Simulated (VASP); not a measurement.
# HgS (F-43m) in VASP: notebook, part 2 of 2

VASP 6.6.1.

## (4) Relaxation of cell and atoms, optB86b-vdW

INCAR

```
PREC = Accurate ; ENCUT = 600
EDIFF = 1E-7 ; ISMEAR = -1
SIGMA = 0.05 ; LREAL = False
LASPH = True ; NELM = 80
ALGO = Fast ; ISIF = 3
LWAVE = False ; LCHARG = False
GGA = MK ; LUSE_VDW = True
AGGAC = 0.0 ; PARAM1 = 0.1234
PARAM2 = 1.0 ; IBRION = 2
NSW = 60 ; EDIFFG = -0.02
```

KPOINTS

```
regular mesh
0
Gamma
  8 8 8
```

POSCAR

```
HgS
1.0
    0.0000000000      2.9258500000      2.9258500000
    2.9258500000      0.0000000000      2.9258500000
    2.9258500000      2.9258500000      0.0000000000
Hg S
1 1
Direct
    0.0000000000      0.0000000000      0.0000000000
    0.7500000000      0.7500000000      0.7500000000
```

Potentials or basis: VASP PAW PBE potentials, release 64 (Hg, S).

Started as:

```sh
cat potpaw_PBE.64/Hg/POTCAR potpaw_PBE.64/S/POTCAR > POTCAR
mpirun -np 1 vasp_std > vasp.out
```

OUTCAR:

```text
PREC = Accurate
   ENCUT = 600
   EDIFF = 1E-7
   ISMEAR = -1
   LREAL = False
   LASPH = True
   NELM = 80
   ISIF = 3
   GGA = MK
   IBRION = 2
   NSW = 60
   EDIFFG = -0.02

 ion  position               nearest neighbor table
   1  0.000  0.000  0.000-   2 2.53   2 2.53   2 2.53   2 2.53
   2  0.750  0.750  0.750-   1 2.53   1 2.53   1 2.53   1 2.53

  LATTYP: Found a face centered cubic cell.
 ALAT       =     5.8517000000

  Lattice vectors:

 A1 = (   0.0000000000,   2.9258500000,   2.9258500000)
 A2 = (   2.9258500000,   0.0000000000,   2.9258500000)
 A3 = (   2.9258500000,   2.9258500000,   0.0000000000)

Analysis of symmetry for initial positions (statically):
=====================================================================
 Subroutine PRICEL returns:
 Original cell was already a primitive cell.

 Routine SETGRP: Setting up the symmetry group for a
 face centered cubic supercell.

 Subroutine GETGRP returns: Found 24 space group operations
 (whereof 24 operations were pure point group operations)
 out of a pool of 48 trial point group operations.

The static configuration has the point symmetry T_d .

Analysis of symmetry for dynamics (positions and initial velocities):
=====================================================================
 Subroutine PRICEL returns:
 Original cell was already a primitive cell.

 Routine SETGRP: Setting up the symmetry group for a
 face centered cubic supercell.

 Subroutine GETGRP returns: Found 24 space group operations
 (whereof 24 operations were pure point group operations)
 out of a pool of 48 trial point group operations.

The dynamic configuration has the point symmetry T_d .

 Subroutine INISYM returns: Found 24 space group operations
 (whereof 24 operations are pure point group operations),
 and found     1 'primitive' translations

----------------------------------------------------------------------------------------

[... 135 lines left out ...]

 number of electron      18.0000000 magnetization

 Free energy of the ion-electron system (eV)
  ---------------------------------------------------
  ext. energy  EPLUGINS =         0.00000000
  ---------------------------------------------------
  free energy    TOTEN  =        -0.40260077 eV

  energy without entropy =       -0.40198467  energy(sigma->0) =       -0.40229272

------------------------ aborting loop because EDIFF is reached ----------------------------------------

  FORCE on cell =-STRESS in cart. coord.  units (eV):
  Direction    XX          YY          ZZ          XY          YZ          ZX
  --------------------------------------------------------------------------------------
  -------------------------------------------------------------------------------------
  Total        0.9811668      0.9811668      0.9811668     -0.0000000      0.0000000     -0.0000000
  in kB       31.3810345     31.3810345     31.3810345     -0.0000000      0.0000000     -0.0000000
  external PRESSURE =      31.3810345 kB  Pullay stress =       0.0000000 kB
[... 63 lines left out ...]
--------------------------------------- Ionic step        3  -------------------------------------------

 number of electron      17.9999999 magnetization

 Free energy of the ion-electron system (eV)
  ---------------------------------------------------
  ext. energy  EPLUGINS =         0.00000000
  ---------------------------------------------------
  free energy    TOTEN  =        -0.42632955 eV

  energy without entropy =       -0.42567414  energy(sigma->0) =       -0.42600184

 E-fermi :   1.6032     XC(G=0):  -9.2114

 val. band max:        1.5405291133   @ k =   0.0000   0.0000   0.0000
 cond. band min:       2.2503871253   @ k =   0.1250   0.0000   0.0000
 fundamental gap:      0.7098580121
 Fermi energy:         1.6031918530

 k-point     1 :       0.0000    0.0000    0.0000
  band No.  band energies     occupation
      1     -11.3639      2.00000
      2      -5.2572      2.00000
      3      -5.2572      2.00000
      4      -5.2572      2.00000
      5      -4.4507      2.00000
      6      -4.4507      2.00000
      7       0.9395      2.00000
      8       1.5405      1.55573
      9       1.5405      1.55573
     10       1.5405      1.55573
     11       7.5943      0.00000
     12       7.5943      0.00000
     13       7.5943      0.00000
[... 354 lines left out ...]
  band No.  band energies     occupation
      1     -10.7896      2.00000
      2      -5.0203      2.00000
      3      -4.9513      2.00000
      4      -4.5114      2.00000
      5      -4.4224      2.00000
      6      -4.0226      2.00000
      7      -3.3622      2.00000
      8      -0.5914      2.00000
      9       0.1790      2.00000
     10       4.3685      0.00000
     11       7.1634      0.00000
     12       8.0658      0.00000
     13       9.4699      0.00000

 [... further k-points ...]

------------------------ aborting loop because EDIFF is reached ----------------------------------------

  FORCE on cell =-STRESS in cart. coord.  units (eV):
  Direction    XX          YY          ZZ          XY          YZ          ZX
  --------------------------------------------------------------------------------------
  -------------------------------------------------------------------------------------
  Total        0.0068916      0.0068916      0.0068916      0.0000000      0.0000000      0.0000000
  in kB        0.2097594      0.2097594      0.2097594      0.0000000      0.0000000      0.0000000
  external PRESSURE =       0.2097594 kB  Pullay stress =       0.0000000 kB
[... 21 lines left out ...]
  energy  without entropy=       -0.4256741366  energy(sigma->0) =       -0.42600184

Total vdW correction in eV:      3.0435025

 reached required accuracy - stopping structural energy minimisation
```

Wall time 3.2 min (1 thread of Intel Xeon 6975P-C (Granite Rapids), shared host); peak memory 0.48 GiB.

Results:

| Quantity | Value |
| --- | --- |
| Free energy | -0.4263 eV |
| Relaxed volume | 26.32 Å³/atom |
| Relaxed cell | a = 4.207 Å, b = 4.207 Å, c = 4.207 Å, α = 60.00°, β = 60.00°, γ = 60.00° |
| Space group after relaxing (to 0.05 Å) | F-43m (No. 216) |
| Energy gained by relaxing | 11.9 meV/atom |
| Ionic steps | 3 |
| Pressure after relaxing | 0.0 GPa |
| Band gap on the k mesh | none (metal or under the smearing width) |

Step by step:
| step | energy change (eV) | largest force (eV/Å) | pressure (GPa) | volume (Å³) |
| --- | --- | --- | --- | --- |
| 1 | 0.0000 | 0.0000 | 3.14 | 50.09 |
| 2 | -0.0200 | 0.0000 | -1.10 | 53.74 |
| 3 | -0.0237 | 0.0000 | 0.02 | 52.64 |

Final structure:
```xyz
2
Lattice="0.0000 2.9746 2.9746 2.9746 0.0000 2.9746 2.9746 2.9746 0.0000" Properties=species:S:1:pos:R:3 pbc="T T T"
Hg    0.0000    0.0000    0.0000
S     4.4619    4.4619    4.4619
```

Levels at points of the mesh, in eV from the Fermi level:
| k point | band 7 | band 8 | band 9 | band 10 | band 11 | band 12 |
| --- | --- | --- | --- | --- | --- | --- |
| (0.00, 0.00, 0.00) | -0.66 | -0.06 | -0.06 | -0.06 | 5.99 | 5.99 |
| (0.50, 0.00, 0.00) | -5.26 | -0.95 | -0.95 | 1.45 | 6.68 | 6.68 |
| (0.50, 0.50, 0.00) | -4.72 | -2.20 | -2.20 | 3.04 | 3.38 | 8.30 |

Caveat: the PAW data sets were made with another functional, which shifts forces and pressure a little.

## (5) Single point, PBE

INCAR

```
SYSTEM = HgS
PREC     = Accurate       ! precision mode
ENCUT    = 520            ! plane-wave cutoff, eV
EDIFF    = 1E-7           ! SCF threshold, eV
ISMEAR   = 0              ! smearing method
SIGMA    = 0.012          ! smearing width, eV
LREAL    = .FALSE.        ! projectors in reciprocal space
LASPH    = .TRUE.         ! aspherical terms in the spheres
NELM     = 80             ! most SCF steps
ALGO     = Fast           ! electronic algorithm
ISIF     = 2              ! what is computed and relaxed
LWAVE    = .FALSE.        ! write WAVECAR
LCHARG   = .FALSE.        ! write CHGCAR
GGA      = PE             ! functional
NBANDS   = 16             ! bands
```

KPOINTS

```
Automatic mesh
0
G
  8 8 8
  0 0 0
```

POSCAR is that of step 4.

Potentials or basis: VASP PAW PBE potentials, release 64 (Hg, S).

Started as:

```sh
cat potpaw_PBE.64/Hg/POTCAR potpaw_PBE.64/S/POTCAR > POTCAR
mpirun -np 1 vasp_std > vasp.out
```

OUTCAR:

```text
SYSTEM = HgS
   PREC = Accurate
   ENCUT = 520
   EDIFF = 1E-7
   ISMEAR = 0
   LREAL = .FALSE.
   LASPH = .TRUE.
   NELM = 80
   ISIF = 2
   GGA = PE

 ion  position               nearest neighbor table
   1  0.000  0.000  0.000-   2 2.53   2 2.53   2 2.53   2 2.53
   2  0.750  0.750  0.750-   1 2.53   1 2.53   1 2.53   1 2.53

  LATTYP: Found a face centered cubic cell.
 ALAT       =     5.8517000000

  Lattice vectors:

 A1 = (   0.0000000000,   2.9258500000,   2.9258500000)
 A2 = (   2.9258500000,   0.0000000000,   2.9258500000)
 A3 = (   2.9258500000,   2.9258500000,   0.0000000000)

Analysis of symmetry for initial positions (statically):
=====================================================================
 Subroutine PRICEL returns:
 Original cell was already a primitive cell.

 Routine SETGRP: Setting up the symmetry group for a
 face centered cubic supercell.

 Subroutine GETGRP returns: Found 24 space group operations
 (whereof 24 operations were pure point group operations)
 out of a pool of 48 trial point group operations.

The static configuration has the point symmetry T_d .

Analysis of symmetry for dynamics (positions and initial velocities):
=====================================================================
 Subroutine PRICEL returns:
 Original cell was already a primitive cell.

 Routine SETGRP: Setting up the symmetry group for a
 face centered cubic supercell.

 Subroutine GETGRP returns: Found 24 space group operations
 (whereof 24 operations were pure point group operations)
 out of a pool of 48 trial point group operations.

The dynamic configuration has the point symmetry T_d .

 Subroutine INISYM returns: Found 24 space group operations
 (whereof 24 operations are pure point group operations),
 and found     1 'primitive' translations

----------------------------------------------------------------------------------------

[... 111 lines left out ...]
     AMIX     =   0.40;   BMIX     =  1.00
     AMIX_MAG =   1.60;   BMIX_MAG =  1.00
  volume/ion in A,a.u.               =      25.05       169.03
  Fermi-wavevector in a.u.,A,eV,Ry     =   1.163868  2.199391 18.430288  1.354588
  Thomas-Fermi vector in A             =   2.300412
   LORBIT       =      0    0 simple, 1 ext, 2 COOP (PROOUT), +10 PAW based schemes
   GGA     = PE    functional components
   LHFCALC =     F    Hartree Fock is set to
   AEXX    =    0.0000 exact exchange contribution
   IVDW    =     0    specifies the selected vdW correction
   LEPSILON=     F    determine dielectric tensor
   LRPA    =     F    only Hartree local field effects (RPA)
 non-spin polarized calculation
 RMM-DIIS sequential band-by-band and
 Gauss-broadening in eV      SIGMA  =   0.01
  energy-cutoff  :      520.00
  volume of cell :       50.09
 maximum number of plane-waves:      1365
   NGX = 15   NGY = 15   NGZ = 15

 number of electron      17.9999999 magnetization

 Free energy of the ion-electron system (eV)
  ---------------------------------------------------
  ext. energy  EPLUGINS =         0.00000000
  ---------------------------------------------------
  free energy    TOTEN  =        -4.50126833 eV

  energy without entropy =       -4.50123217  energy(sigma->0) =       -4.50125025

 E-fermi :   2.1431     XC(G=0):  -9.2966

 val. band max:        2.1394804479   @ k =   0.0000   0.0000   0.0000
 cond. band min:       2.9425426666   @ k =   0.1250   0.0000   0.0000
 fundamental gap:      0.8030622187
 Fermi energy:         2.1431352068

 k-point     1 :       0.0000    0.0000    0.0000
  band No.  band energies     occupation
      1     -11.1493      2.00000
      2      -4.9673      2.00000
      3      -4.9673      2.00000
      4      -4.9673      2.00000
      5      -4.0538      2.00000
      6      -4.0538      2.00000
[... 433 lines left out ...]
      3      -4.6284      2.00000
      4      -4.1303      2.00000
      5      -4.0246      2.00000
      6      -3.5995      2.00000
[... 8 lines left out ...]
     15      14.0796      0.00000
     16      14.8418      0.00000

 [... further k-points ...]

------------------------ aborting loop because EDIFF is reached ----------------------------------------

  FORCE on cell =-STRESS in cart. coord.  units (eV):
  Direction    XX          YY          ZZ          XY          YZ          ZX
  --------------------------------------------------------------------------------------
  -------------------------------------------------------------------------------------
  Total        1.4312453      1.4312453      1.4312453     -0.0000000     -0.0000000     -0.0000000
  in kB       45.7760696     45.7760696     45.7760696     -0.0000000     -0.0000000     -0.0000000
  external PRESSURE =      45.7760696 kB  Pullay stress =       0.0000000 kB

 VOLUME and BASIS-vectors are now :
 -----------------------------------------------------------------------------
  energy-cutoff  :      520.00
  volume of cell :       50.09
      direct lattice vectors                 reciprocal lattice vectors
     0.000000000  2.925850000  2.925850000    -0.170890510  0.170890510  0.170890510
     2.925850000  0.000000000  2.925850000     0.170890510 -0.170890510  0.170890510
     2.925850000  2.925850000  0.000000000     0.170890510  0.170890510 -0.170890510

 POSITION                                       TOTAL-FORCE (eV/Angst)
 -----------------------------------------------------------------------------------
      0.00000      0.00000      0.00000         0.000000     -0.000000      0.000000
      4.38877      4.38877      4.38877        -0.000000      0.000000     -0.000000
 -----------------------------------------------------------------------------------
    total drift:                                0.000000      0.000000      0.000000

  FREE ENERGIE OF THE ION-ELECTRON SYSTEM (eV)
  ---------------------------------------------------
  free  energy   TOTEN  =        -4.5012683261 eV

  energy  without entropy=       -4.5012321708  energy(sigma->0) =       -4.50125025
```

Wall time 16 s (1 thread of Intel Xeon Platinum 8488C (Sapphire Rapids), shared host); peak memory 0.18 GiB.

What came out:

- Free energy: -4.5013 eV
- Pressure: 4.6 GPa
- Band gap on the k mesh: none (metal or under the smearing width)

Levels at points of the mesh, in eV from the Fermi level:
| k point | band 5 | band 6 | band 7 | band 8 | band 9 | band 10 | band 11 | band 12 | band 13 | band 14 |
| --- | --- | --- | --- | --- | --- | --- | --- | --- | --- | --- |
| (0.00, 0.00, 0.00) | -6.20 | -6.20 | -0.45 | 0.00 | 0.00 | 0.00 | 6.02 | 6.02 | 6.02 | 9.96 |
| (0.50, 0.00, 0.00) | -6.13 | -5.79 | -5.53 | -0.98 | -0.98 | 1.60 | 6.76 | 6.76 | 6.95 | 10.22 |
| (0.50, 0.50, 0.00) | -6.04 | -5.77 | -4.87 | -2.34 | -2.34 | 3.22 | 3.43 | 8.56 | 10.26 | 10.26 |

Spin-orbit coupling is left out, which matters for the levels of Hg.

## (6) For comparison

An earlier run on the cell as given: functional PBEsol; potentials or basis VASP PAW PBE potentials, release 64 (Hg, S); cutoff 520 eV; k mesh 8 × 8 × 8; occupations fermi-dirac, width 0.05 eV; no spin polarisation.

* Pressure: 1.2 GPa
* Band gap on the k mesh: none (metal or under the smearing width)

## (7) The runs side by side

```tsv
task	level	cell	cutoff (eV)	smearing	ladder	gap on the mesh (eV)	pressure (GPa)	relaxed volume (Å³/atom)
relaxation of cell and atoms	BEEF-vdW	relaxed	600	fermi-dirac 0.05 eV	-	none	0.0	27.84
relaxation of cell and atoms	vdW-DF-cx	relaxed	600	fermi-dirac 0.05 eV	-	none	0.0	25.89
relaxation of cell and atoms	optB86b-vdW	relaxed	600	fermi-dirac 0.05 eV	-	none	0.0	26.32
single point	PBE	as given	520	gaussian 0.012 eV	-	none	4.6	-
single point	PBEsol	as given	520	fermi-dirac 0.05 eV	free	none	1.2	-
```

Alike in all rows: potentials or basis VASP PAW PBE potentials, release 64 (Hg, S); no spin polarisation; k mesh 8 × 8 × 8.

Caveats: the PAW data sets were made with another functional, which shifts forces and pressure a little (some runs); the volume moved by +11 % from the deposited cell, more than functionals usually miss (some runs).

Absolute energies hang on the potentials; compare differences alone.
